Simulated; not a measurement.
**A point defect in GaN**

The calculation used DFT PBE, scalar-relativistic, plane waves, PAW. (420 eV cutoff, 2×2×2 k-mesh, shifted by half a step, Gaussian smearing of 0.01 eV, collinear spin in charge -1 alone)

Host crystal, relaxed:

```
Ga N
1.0
     3.21837    0.00000    0.00000
    -1.60919    2.78719    0.00000
     0.00000    0.00000    5.24317
Ga N
2 2
Direct
  0.66667 0.33333 0.49913
  0.33333 0.66667 0.99913
  0.66667 0.33333 0.87587
  0.33333 0.66667 0.37587
```

Supercell of 48 atoms, rows in host cell vectors: 0 2 1; -2 -2 1; 2 0 1. Atoms relax at the host's cell, keeping the symmetry that the supercell leaves at the site. The cell is small, so energies carry finite-size errors of tenths of an eV. The host's Kohn–Sham gap is 1.71 eV. Atoms are taken from and returned to the elements' standard states. Charged cells are corrected for image charges with the computed static dielectric tensor (mean 10.9) and aligned with the host's potential at far atoms (alignment terms reach 0.38 eV). No band-filling term is added, and the Fermi level counts from the host's valence band top.

The defect is an interstitial at (0.000, 0.000, 0.208) of the host cell.

| charge | E_f at the valence band top (eV) | over the neutral state (eV) | moment (μB) | largest move (Å) | atoms near the site |
| --- | --- | --- | --- | --- | --- |
| 0 | 4.30 | 0.00 | 0.00 | 0.39 | 3 Ga at 1.94 Å, 3 N at 2.39 Å, 3 N at 2.44 Å |
| -1 | 4.52 | 0.22 | 1.00 | 0.38 | 3 Ga at 1.93 Å, 3 N at 2.39 Å, 3 N at 2.45 Å |
| -2 | 5.55 | 1.25 | 0.00 | 0.26 | 3 Ga at 1.91 Å, 3 N at 2.40 Å |

Among the charges computed the stable one is 0 at the valence band top, changing to -1 at 0.22 eV, changing to -2 at 1.03 eV. Other sites of the defect weren't tried.

**Question.** Which element is it? Judge by the nearest distance in charge 0 and covalent radii.
A. Se
B. O
C. Hf
D. V
E. Fe

**Answer.** B. The nearest neighbour is Ga at 1.94 Å, and the summed covalent radii with Ga are 2.54 Å for Fe, 2.97 Å for Hf, 1.88 Å for O, 2.42 Å for Se, 2.75 Å for V, so O fits best. Bonds can miss such sums by a tenth of an ångström or more.

Timing: 7 of the runs behind this (inputs of 2 to 49 atoms) needed 4 s to 4.9 min of wall time each (median 39 s), on 1 to 4 threads of Arm Neoverse V1 (where recorded). Among them: PBE single point (48 atoms), 13 s on 4 threads; PBE relaxation (3 runs, 49 atoms), 2.6 to 4.9 min each on 4 threads. Launch command of the longest: `dft run input.yaml --threads 4 --pin off --max-ram 6144MiB --backend cpu --events-out ev --progress --plain --runs-dir out`. This isn't a like-for-like benchmark. Some machines were shared with other jobs. The program was a development build.
